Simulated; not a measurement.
Wanted: the native input for a run.

```yaml
Task: relaxation of cell and atoms
Functional: LDA
Potentials_or_basis: built-in PAW
Cutoff: "420 eV (not typed: the program's choice for these potentials)"
k_mesh: 9 × 9 × 9
Occupations: fermi-dirac, width 0.05 eV
Spin: no spin polarisation
```

LuSi2Rh2:

```
Lu Rh Si
1.0
    -2.00250    2.00250    4.91500
     2.00250   -2.00250    4.91500
     2.00250    2.00250   -4.91500
Lu Rh Si
1 2 2
Direct
  0.00000 0.00000 0.00000
  0.25000 0.75000 0.50000
  0.75000 0.25000 0.50000
  0.63800 0.63800 0.00000
  0.36200 0.36200 0.00000
```

The input as run:

input.yaml

```yaml
crystal:
  lattice:
    - [-2.0025, 2.0025, 4.915]
    - [2.0025, -2.0025, 4.915]
    - [2.0025, 2.0025, -4.915]
  atoms:
    - { symbol: Lu, position: [0.0, 0.0, 0.0] }
    - { symbol: Rh, position: [0.25, 0.75, 0.5] }
    - { symbol: Rh, position: [0.75, 0.25, 0.5] }
    - { symbol: Si, position: [0.638, 0.638, 0.0] }
    - { symbol: Si, position: [0.362, 0.362, 0.0] }
hamiltonian:
  xc: lda
  pseudopotentials: { kind: paw }
kpoints:
  mp_grid: { grid: [9, 9, 9] }
scf:
  occupations: { method: fermi_dirac, width: 0.05 }
output:
  forces: true
  stress: true
relax:
  f_tol: 0.01
  max_steps: 40
  cell: { stress_tol: 0.05 }
```

Potentials or basis: built-in PAW.

Command:

```console
$ dft run input.yaml --threads 2 --pin off --max-ram 5632MiB --backend cpu --events-out ev --progress --plain --runs-dir out
```

It gave:

The relaxed volume is 15.24 Å³/atom. The relaxed cell is a = 5.620 Å, b = 5.620 Å, c = 5.620 Å, α = 138.81°, β = 138.81°, γ = 59.67°, the space group after relaxing (to 0.05 Å) is I4/mmm (No. 139) and the energy gained by relaxing is 113.4 meV/atom. The ionic steps are 6 and the pressure after relaxing is 0.0 GPa.

Caveat: the plane-wave basis is chosen anew once the cell has moved, so the energies of steps on either side of that aren't comparable; the PAW data sets come from PBE, with cores solved anew for the run's functional, which leaves a small shift of forces and pressure.

It took 15 s on 2 threads of AMD EPYC 9R45 96-Core Processor (Zen 5), on a shared host, peak memory 0.57 GiB.
